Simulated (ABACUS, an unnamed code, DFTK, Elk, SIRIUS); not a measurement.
# Rh: energy against volume and a worked fit

Symmetry: Fm-3m, No. 225, cubic system. Conventional cell: a = 3.796 Å, b = 3.796 Å, c = 3.796 Å, α = 90.00°, β = 90.00°, γ = 90.00°. Around Rh (site symmetry m-3m) lie 12 Rh at 2.68 Å.

The cell was scaled at fixed shape and fractions and run with SIRIUS, all-electron FP-LAPW, apw+lo standard; PBE, k mesh 12 × 12 × 12 on the cell of 1 atom, fermi-dirac occupations of 0.05 eV, no spin polarisation, no spin-orbit coupling. Energies are those that the program minimises, any entropy of the smearing included. For a metal such a mesh isn't converged to the digits shown.

```csv
V (Å³/atom),energy over the lowest row (meV/atom)
12.8512,93.06
13.1246,51.69
13.3981,23.51
13.6715,6.77
13.9449,0.00
14.2183,?
14.4918,11.58
```

Problem. Fit the third-order Birch-Murnaghan form, give V0, B0 and B′, and predict the energy left open.

Solution. With y = (V0/V)^(2/3), E = E0 + (9 V0 B0/16) [(y - 1)³ B′ + (y - 1)² (6 - 4y)]. Least squares through the rows shown give V0 = 14.0145 Å³/atom, E0 = -0.26 meV, B0 = 252.5 GPa (1 eV/Å³ = 160.218 GPa) and B′ = 6.07, with a largest miss of 0.03 meV. At V = 14.2183 the form with these constants gives 2.00 meV; the run gave 1.75 meV an atom. Other set-ups at this level, from all their volumes (Å³/atom, GPa): ABACUS, PseudoDojo NC SR 0.4.1 PBE standard, plane waves: V0 14.062, B0 257.8; the unnamed code, unnamed-code PAW (earlier soft set): V0 14.038, B0 258.3; DFTK, PseudoDojo SR PBE 0.4.1 standard (PBE): V0 14.055, B0 258.3; Elk, all-electron APW+lo, large basis: V0 14.034, B0 258.8. Measured modulus: 264 GPa (pmc:11535440, doi:10.1038/s41598-024-78006-0), so the fit lies -4.4 % from it. The runs are for a static lattice.

Wall-clock times: PBE equation of state in the unnamed code, 6.1 s on one thread. The times give a sense of scale. The hosts were shared, so the times are rough. The unnamed code was a development build.
